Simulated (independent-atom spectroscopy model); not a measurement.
k-ratios are calculated against notional pure-element standards by Monte Carlo with 8000 tracks; absorption is included, secondary fluorescence is not, and H to Be give no line.

Task: At 10 keV and take-off angle 40° a compound of density 8.574 g/cm³ gives the k-ratios Ti Kα 0.340, Ru Lα 0.656. It holds only these elements. What is its simplest formula?

Result: The composition follows by iterating the matrix correction: TiRu, with mass fractions Ti 32.2 %, Ru 67.8 %. The matrix corrections, mass fraction over k-ratio, are Ti 0.95, Ru 1.03; the escaping fractions of the generated X-rays are Ti 0.94, Ru 0.93.

Run: 0.42 s of CPU time on 1 thread of Intel(R) Xeon(R) Processor @ 2.60GHz (shared host), peak memory 0.87 GiB. The time includes the standards where they had not yet been cached.
